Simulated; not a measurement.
## TiNi: the effect of functional

TiNi:

```
Ni Ti
1.0
     2.75392    0.00000    0.00000
     0.00000    2.75392    0.00000
     0.00000    0.00000    3.60513
Ni Ti
1 1
Direct
  0.00000 0.00000 0.00000
  0.50000 0.50000 0.50000
```

The cell comes from a database or a generator and needn't be the stable form of this composition.

The cell isn't the ideal one: volume scaled by 1.02.

Alike in all runs:

```yaml
Program: an electronic-structure code
Task: single point
Potentials_or_basis: all-electron LAPW, scalar-relativistic
Cutoff: 265 eV (chosen from the basis error)
Basis_error_allowed: 0.001 eV/atom
k_mesh: 10 × 10 × 8
Occupations: fermi-dirac, width 0.05 eV
Spin: collinear spin, ferromagnetic start
Starting_moments: "[1.0, 1.0] μB"
```

Question: One run gave: pressure -9.0 GPa; moment 0.00 μB. Which functional did it use?
A. r2SCAN
B. PBEsol
C. LDA

Answer: B.

```csv
functional,pressure (GPa),moment (μB)
LDA,-14.5,0.00
PBEsol,-9.0,0.00
r2SCAN,-5.6,0.59
```

Caveats: the starting moments weren't kept (some runs).

Runs at the PBE level aren't shown here.

Wall-clock times with 2 atoms in the input: LDA single point, 24 s; PBEsol single point, 29 s; r2SCAN single point, 44 s. They ran on 2 threads of Arm Neoverse V2. The times give a sense of scale, and aren't a controlled comparison. The hosts were shared, so the times are rough. The program was a development build.
